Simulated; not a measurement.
# LaTe (Fm-3m): relaxation of cell and atoms with PBE-LYP

Aim: the relaxation of cell and atoms of LaTe with PBE-LYP.

Everything below comes from runs of the program. Logs are shortened: lines on timing, memory, paths and dates and some standing lists are left out, and cuts for length are marked.

## 1. The crystal as given

Symmetry: Fm-3m, No. 225, cubic system. The conventional cell has a = 6.436 Å, b = 6.436 Å, c = 6.436 Å, α = 90.00°, β = 90.00°, γ = 90.00°. La (site symmetry m-3m) has 6 Te at 3.22 Å as nearest neighbours. Around Te (site symmetry m-3m) lie 6 La at 3.22 Å.

## 2. Relaxation of cell and atoms, PBE-LYP, collinear spin, random start, moments held on the sites

Contents of input.yaml:

```yaml
crystal:
  lattice:
    - [0.0, 3.218, 3.218]
    - [3.218, 0.0, 3.218]
    - [3.218, 3.218, 0.0]
  atoms:
    - { symbol: La, position: [0.0, 0.0, 0.0], spin: 0.04 }
    - { symbol: Te, position: [0.5, 0.5, 0.5] }
kpoints:
  mp_grid: { grid: [7, 7, 7] }
scf:
  occupations: { method: fermi_dirac, width: 0.1 }
hamiltonian:
  xc: { exchange: pbe, correlation: lyp }
  pseudopotentials: { kind: all_electron, lapw: { basis_error: 0.001 } }
magnetization:
  spin_polarized: true
  spin_locking: { lock_spins: true }
output:
  forces: true
  stress: true
relax:
  f_tol: 0.005
  max_steps: 60
  cell: {}
```

Potentials or basis: all-electron LAPW, scalar-relativistic.

On the command line:

```
$ dft run input.yaml --threads 2 --pin off --max-ram 5120MiB --backend cpu --events-out ev --progress --plain --runs-dir out
```

The program printed:

```text
Warning: relax.cell: the lock of the moments that magnetization.spin_locking holds to the close lets an SCF meet its threshold on dr2 anywhere within the lock's freeze window, and the stress can move with the moments there: no threshold on dr2 bounds that. The window is the square root of the freeze energy over magnetization.spin_locking.lambda. Set magnetization.spin_locking.freeze_energy_tol to 1e-7 of magnetization.spin_locking.lambda or tighter (1e-7 eV at magnetization.spin_locking.lambda's default), and hold the SCF's own gates tight with it: the threshold on dr2 and, on a non-collinear run, whose gate on the magnetisation can be let go, scf.convergence.magnetization_residual_energy_tol, under 2e-7 eV over the cell's volume in cubic angstroms (a run under these bars is not thereby shown to hold its stress)
Warning: RAYON_NUM_THREADS=2 ignored (pool sized by the plan → 2); use --threads N
The last accepted step is kept in <dir> (removed where the run ends without a failure and the disk answers)
LAPW: plane waves up to 6.767 Å⁻¹, error target 1.0e-3 eV per atom; small_component_spin mean_spin; Te in spheres of 1.592 Å, 24 of its electrons in bands, Dirac shells []; La in spheres of 1.529 Å, 29 of its electrons in bands, Dirac shells [] (how accurate: hamiltonian.pseudopotentials.lapw.basis_error, Limitations)
Engine: dft, x86_64-unknown-linux-gnu
Pseudopotentials: kind: all_electron
Pseudopotential: La, LAPW, valence charge 29, lapw/all_electron/scalar/gaussian/La, Koelling and Harmon's equation, gaussian nucleus
Pseudopotential: Te, LAPW, valence charge 24, lapw/all_electron/scalar/gaussian/Te, Koelling and Harmon's equation, gaussian nucleus
Functional definition: unnamed
  exchange = pbe_x
  correlation = lyp_c
Crystal: 2 atoms, lattice volume = 66.648 Å³
Basis set: ecut = 174.45619583075245 eV, 339 PW (Γ), exchange–correlation at level 2
Bands: 32, of which v1, the nominal top of the filled ones, is band 27 counted from 1 (26 counted from 0)
Symmetry: 48 space group operations
Space group: Fm-3m (ITA 225), of the structure as read, at distance tolerance 4.1e-5 Å
Magnetic group: BNS 225.116 (UNI 1618), of the structure as read, at distance tolerance 4.1e-5 Å
k-points: 20 of 343
Non-local potential: La, projectors of the file, none
Non-local potential: Te, projectors of the file, none
Initial density: superposition of atomic densities (chi_scale 0.1, normalization cell, long waves kept (reshape's long-wave potential 0.00 eV rms))
Starting moments: Σ|m| = 0.04 μB on 1 of 2 sites
Initial wavefunctions: plane waves of lowest kinetic energy (no species holds an atomic orbital)
Functional: x = pbe(κ = 0.804, μ = 0.2195149727645171), c = lyp
iter 1 solved again at ethr=4.27e-4 eV; its pass at ethr=1.00e-1 eV (dr2=2.26e-1 eV) is discarded
SCF iter   1: F=-415985.979276 eV  HF=-415986.132618 eV  |F-HF|=1.53e-1  |Δ(HF+E_count)|=         —  Δρ=6.53e-3 (↑6.42e-3 ↓6.53e-3)  dr2=2.26e-1  dr2_m=2.91e-5  M=0.048 μB ∫|m|=0.053 μB  β_m=0.30  ethr=4.27e-4  ⟨swp⟩=2.4  Hψ=14562  notcnv=0
automatic band count: the SCF goes on with 37 bands, as 32 were too few: the levels above may hold too much charge
preconditioner: auto → Kerker (q_TF=auto, 2.626 Å⁻¹)  [metal: Δε(μ)=0.091 eV  Ē_g=6.620 eV  σ=0.100 eV  W_gap=0.22  n_scr=14 (ndim 8)  ℏωp=13.6 eV  f_vac=0.000  D(μ)=1.84/eV (n_scr^D=14)]
spin=Collinear: Kerker preconditioning applied to the charge; magnetization (m = ρ↑ − ρ↓) channel mixes plain (no charge-response kernel on spin).
SCF iter   2: F=-415986.031807 eV  HF=-415986.094122 eV  |F-HF|=6.23e-2  |Δ(HF+E_count)|=   3.85e-2  Δρ=5.73e-3 (↑5.66e-3 ↓5.73e-3)  dr2=1.99e-1  dr2_m=5.38e-6  M=0.033 μB ∫|m|=0.037 μB  β_m=0.45  ethr=4.27e-4  ⟨swp⟩=2.0  Hψ=4509  notcnv=0
SCF iter   3: F=-415986.052169 eV  HF=-415986.077550 eV  |F-HF|=2.54e-2  |Δ(HF+E_count)|=   1.66e-2  Δρ=4.13e-3 (↑4.06e-3 ↓4.13e-3)  dr2=1.07e-1  dr2_m=1.25e-6  M=0.036 μB ∫|m|=0.041 μB  β_m=0.67  ethr=3.75e-4  ⟨swp⟩=2.0  Hψ=4388  notcnv=0
SCF iter   4: F=-415986.070820 eV  HF=-415986.069847 eV  |F-HF|=9.73e-4  |Δ(HF+E_count)|=   7.70e-3  Δρ=1.57e-3 (↑1.57e-3 ↓1.57e-3)  dr2=1.65e-2  dr2_m=1.99e-8  M=0.035 μB ∫|m|=0.040 μB  β_m=0.83  ethr=2.03e-4  ⟨swp⟩=2.0  Hψ=4249  notcnv=0
iter 5 solved again at ethr=1.10e-6 eV; its pass at ethr=3.12e-5 eV (dr2=5.81e-4 eV) is discarded
[... 99 lines left out ...]
SCF converged after 6 iterations
Stability not checked: this state was not tested for a lower state beside it, because a magnetisation constraint still acts at the end of the SCF (magnetization_constraint; see scf.lower_state_search)
Magnetization: 0.0590 μB (26.5295 up, 26.4705 down)
Absolute magnetization: 0.0669 μB (∫|ρ↑−ρ↓|)
Spin contamination: 0.0001 ħ² per cell (⟨S²⟩ above its minimum at these occupations)
Per-site moments (μB) at R_I (Å): [(0.038138176557982566, 1.327425), (-0.00359155444609192, 1.3687648753192974)]
--- Magnetisation constraints (ε_frz = 1.0e-4 eV) ---
  site  kind      target   achieved (μB)  |Δ|max (μB)  g (eV/μB)  λ_eff  esc  ok   flags
  0     per_site  +0.0400  +0.0381        1.86e-3      -4.85e-2   1.000  0    yes
Free energy (F): -415986.169737 eV
Harris-Foulkes:  -415986.169737 eV  (|F-HF|=2.91e-10)
Internal energy: -415986.108909 eV  (E = F + TS)
E sigma→0 (E₀):  -415986.139323 eV
Entropy (-TS):   -0.060828 eV (-30.414 meV/atom)
Fermi energy:    13.454075 eV
--- Per-component energies (eV) ---
  E_band       = -3523.173882
  E_kinetic    = 442095.400274
  E_xc         = -10333.039007
  E_constr_dc  = -0.001850  (∫m·b dr)
  E_electrostatic = -847748.470176  (all electrons and nuclei)
  E_smearing   = -0.060828  (= −TS)
  E_closure    = -0.000000  (closes the sum)
  E_penalty    = 0.000087  (constraint; not in F)
  E_atoms      = -415976.389614  (free atoms, spherical and without spin; not in F)
  Σ components = -415986.169737   (vs F -415986.169737, Δ=0.00e0)
  Basis errors (estimates in eV, not in F): energy 4.2e-4 per atom: plane waves 3.9e-4 (2.2e-4 summed), levels above the bands 1.3e-9, relativity 6.7e-8, radial functions 3.1e-5, core shells 1.5e-11; eigenvalues (radial functions only) 4.6e-7; not estimated: angular momenta, meshes, grids; target (lapw.basis_error) 1.0e-3; muffin-tin radii Te 1.642 Å, La 1.577 Å
--- Forces (eV/Å), atoms counted from 1 ---
  atom   1  La     0.00000000     0.00000000     0.00000000
  atom   2  Te    -0.00000000    -0.00000000    -0.00000000
  max |Σ_I F_I| component: 1.07e-30 eV/Å
--- Stress (GPa, compression-positive) ---
        0.038111      -0.000000      -0.000000
       -0.000000       0.038111      -0.000000
       -0.000000      -0.000000       0.038111
  P = ⅓ Tr σ = 0.0381 GPa (0.381 kbar)
--- Relaxed structure (4 steps of the walk, 4 accepted, 1 SCFs on fresh bases) ---
  F+E_penalty+E_count = -415986.16964962 eV   max|allowed force component| = 5.834e-31 eV/Å   (the final SCF, on the basis selected at the relaxed cell)
  beside F it holds: constraint penalty
  cell:  # Å, volume = 73.0709 Å³
    - [4.8406034312508105e-34, 3.318217879561933, 3.318217879561933]
    - [3.318217879561933, 5.73229353700754e-35, 3.318217879561933]
    - [3.318217879561933, 3.318217879561933, 4.394758378372447e-34]
  atoms:
    - { symbol: La, position: [-3.989910802543147e-35, 3.86522608996384e-35, 7.107028617029313e-35] }
    - { symbol: Te, position: [0.5, 0.5, 0.5] }
```

It took 34 s on 2 threads of Intel Xeon 6975P-C (Granite Rapids), shared host; peak memory 0.46 GiB.

What came out:

```
Free energy                            : -415986.1697 eV
Relaxed volume                         : 36.54 Å³/atom
Relaxed cell                           : a = 4.693 Å, b = 4.693 Å, c = 4.693 Å, α = 60.00°, β = 60.00°, γ = 60.00°
Space group after relaxing (to 0.05 Å) : Fm-3m (No. 225)
Energy gained by relaxing              : 48.6 meV/atom
Ionic steps                            : 5
Net moment                             : 0.06 μB per cell
Absolute moment                        : 0.07 μB per cell
Site moments                           : La +0.04; Te -0.00 μB
```

The path:
| step | energy change (eV) | largest force (eV/Å) | volume (Å³) |
| --- | --- | --- | --- |
| 1 | 0.0000 | 0.0000 | 66.65 |
| 2 | -0.0724 | 0.0000 | 76.88 |
| 3 | -0.0965 | 0.0000 | 73.73 |
| 4 | -0.0971 | 0.0000 | 73.07 |
| 5 | -0.0971 | 0.0000 | 73.07 |

Final structure:
```
CELL_PARAMETERS angstrom
0.00000 3.31822 3.31822
3.31822 0.00000 3.31822
3.31822 3.31822 0.00000
ATOMIC_POSITIONS crystal
La 0.00000 0.00000 0.00000
Te 0.50000 0.50000 0.50000
```

Caveat: the SCF stop doesn't bound the stress; each atom's moment is held at its typed value, so this isn't a free magnetic state. Zero-point motion and thermal expansion aren't in these numbers.
